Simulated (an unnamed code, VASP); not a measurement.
## SiO2: VASP beside the unnamed code

Contents of INCAR:

```
PREC = Accurate
ENCUT = 520
EDIFF = 1E-7
ISMEAR = 0
SIGMA = 0.1
LREAL = F
LASPH = T
NELM = 100
ALGO = Normal
ISIF = 2
LWAVE = F
LCHARG = T
GGA = PE
LELF = T
LVHAR = T
NBANDS = 34
```

KPOINTS

```
regular mesh
0
Gamma
  6 6 4
```

The input POSCAR:

```
SiO2
1.0
    4.9165578074      0.0000000000      0.0000000000
   -2.4582789037      4.2578639604      0.0000000000
    0.0000000000      0.0000000000      5.4316252501
Si O
3 6
Direct
    0.0000000000      0.4687982300      0.3333333300
    0.5312017700      0.5312017700      0.0000000000
    0.4687982300      0.0000000000      0.6666666700
    0.1445383600      0.7314397900      0.5478196000
    0.5869014300      0.8554616400      0.8811529300
    0.2685602100      0.4130985700      0.2144862700
    0.4130985700      0.2685602100      0.7855137300
    0.8554616400      0.5869014300      0.1188470700
    0.7314397900      0.1445383600      0.4521804000
```

Input for the unnamed code:

```yaml
crystal:
  lattice:
    - [4.9165578074, 0.0, 0.0]
    - [-2.4582789037, 4.2578639604, 0.0]
    - [0.0, 0.0, 5.4316252501]
  atoms:
    - { symbol: Si, position: [0.0, 0.46879823, 0.33333333] }
    - { symbol: Si, position: [0.53120177, 0.53120177, 0.0] }
    - { symbol: Si, position: [0.46879823, 0.0, 0.66666667] }
    - { symbol: O, position: [0.14453836, 0.73143979, 0.5478196] }
    - { symbol: O, position: [0.58690143, 0.85546164, 0.88115293] }
    - { symbol: O, position: [0.26856021, 0.41309857, 0.21448627] }
    - { symbol: O, position: [0.41309857, 0.26856021, 0.78551373] }
    - { symbol: O, position: [0.85546164, 0.58690143, 0.11884707] }
    - { symbol: O, position: [0.73143979, 0.14453836, 0.4521804] }
basis:
  ecutwfc: 420
kpoints:
  mp_grid: { grid: [6, 6, 4] }
hamiltonian:
  xc: pbe
scf:
  occupations: { method: gaussian, width: 0.1 }
output:
  forces: true
  stress: true
  eigenvalues: true
```

The cell comes from a database or a generator and needn't be the stable form of this composition.

Alike in both runs: task single point; functional PBE; k mesh 6 × 6 × 4; occupations gaussian, width 0.1 eV; no spin polarisation.

```csv
,VASP,unnamed code
version,VASP 6.6.1,unnamed code
potentials or method,"VASP PAW PBE potentials, release 64 (Si, O)","scalar-relativistic, plane waves, PAW"
plane-wave cutoff (eV),520,420
valence electrons in the cell,48,48
```

|  | VASP | unnamed code | unnamed code less VASP |
| --- | --- | --- | --- |
| gap on the k mesh at the Fermi level (eV) | 5.95 | 5.95 | -0.002 |
| least direct gap on the mesh (eV) | 6.25 | 6.25 | -0.005 |
| pressure (GPa) | 5.7 | 5.6 | -0.16 |
| largest component of the traceless stress (GPa) | 0.11 | 0.13 | +0.022 |
| rms of the force components (eV/Å) | 0.132 | 0.135 | +0.0026 |

Atom by atom the forces differ by 0.006 eV/Å (rms over components). With one functional, cell and mesh, what is left measures potentials, basis and numerics.

A k mesh can miss the band edges. As with any semilocal functional, this PBE gap is likely too small.

How long it took:

- unnamed code: 1.9 s of wall time on 2 threads of an Intel Xeon 6975P-C (Granite Rapids), started by `dft run input.yaml --threads 2 --pin off --max-ram 5120MiB --backend cpu --events-out ev --progress --plain --runs-dir out`.

Each run was timed once on a shared host, so it is rough. A run may also have computed things that aren't shown. The unnamed code was a development build.
